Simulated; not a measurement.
The system is BaSn5.

```
CELL_PARAMETERS angstrom
5.38735 0.00000 0.00000
-2.69367 4.66558 0.00000
0.00000 0.00000 7.31306
ATOMIC_POSITIONS crystal
Ba 0.00000 0.00000 0.50000
Sn 0.33333 0.66667 0.79599
Sn 0.33333 0.66667 0.20401
Sn 0.66667 0.33333 0.20401
Sn 0.00000 0.00000 0.00000
Sn 0.66667 0.33333 0.79599
```

The cell is a database's computed one.

| Property | Result |
| --- | --- |
| Program | unnamed code |
| Task | relaxation of cell and atoms |
| Functional | LDA |
| Potentials or basis | built-in PAW |
| Cutoff | 420 eV (not typed: the program's choice for these potentials) |
| k mesh | 6 × 6 × 4 |
| Occupations | fermi-dirac, width 0.05 eV |
| Spin | no spin polarisation |

At the start: volume 30.64 Å³/atom.

How do energy, volume and symmetry change on relaxing?

It ends after 5 steps and the volume is 28.22 Å³/atom (-7.9 %); space group P6/mmm (No. 191, to 0.05 Å).

The path:
| step | energy change (eV) | largest force (eV/Å) | volume (Å³) |
| --- | --- | --- | --- |
| 1 | 0.0000 | 0.1456 | 183.81 |
| 2 | -0.1580 | 0.1897 | 168.42 |
| 3 | -0.1675 | 0.0318 | 169.31 |
| 4 | -0.1678 | 0.0039 | 169.34 |
| 5 | -0.1662 | 0.0033 | 169.34 |

Final structure:
```xyz
6
Lattice="5.3063 0.0000 0.0000 -2.6532 4.5954 0.0000 0.0000 0.0000 6.9444" Properties=species:S:1:pos:R:3 pbc="T T T"
Ba    0.0000    0.0000    3.4722
Sn    0.0000    3.0636    5.4911
Sn    0.0000    3.0636    1.4533
Sn    2.6532    1.5318    1.4533
Sn    0.0000    0.0000    0.0000
Sn    2.6532    1.5318    5.4911
```

Caveat: the plane-wave basis is chosen anew once the cell has moved, so the energies of steps on either side of that aren't comparable; the PAW data sets come from PBE, with cores solved anew for the run's functional, which leaves a small shift of forces and pressure.

The LDA cell relaxation behind this (6 atoms in its input) needed 31 s (wall time) on 2 threads of Arm Neoverse V2, with a peak memory of 0.52 GiB. Command: `dft run input.yaml --threads 2 --pin off --max-ram 5632MiB --backend cpu --events-out ev --progress --plain --runs-dir out`. The host was shared, and the program was a development build.
